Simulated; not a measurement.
The system is Ga2AsP.

```
As Ga P
1.0
     1.96511    1.13456    6.41726
    -1.96511    1.13456    6.41726
     0.00000   -2.26911    6.41726
As Ga P
1 2 1
Direct
  0.87507 0.87507 0.87507
  0.49751 0.49751 0.49751
  0.00244 0.00244 0.00244
  0.37498 0.37498 0.37498
```

The cell comes from a database or a generator and needn't be the stable form of this composition.

Base run:

- Program: an electronic-structure code
- Functional: HSE06
- Potentials or basis: built-in PAW
- Cutoff: 420 eV
- Density cutoff: 1680 eV
- k mesh: 6 × 6 × 6
- Occupations: fermi-dirac, width 0.05 eV
- Spin: no spin polarisation

Its results: band gap on the k mesh 1.86 eV, direct; largest force 0.027 eV/Å.

Problem. The run is repeated on the same cell with these changes: functional from HSE06 to PBE0. What comes out?

Solution. Band gap on the k mesh 2.48 eV, direct; largest force 0.025 eV/Å.

Caveats: the PAW data sets come from PBE, with cores solved anew for the run's functional, which leaves a small shift of forces and pressure.

Not every run made on this cell is shown here.

Wall-clock times with 4 atoms in the input: HSE06 band structure, 3.1 min; PBE0 band structure, 3.7 min. They ran on one NVIDIA H100 GPU, with 2 threads of AMD EPYC 7R13 (Zen 3). Each time covers all that its run computed. The hosts were shared, so the times are rough. The program was a development build.
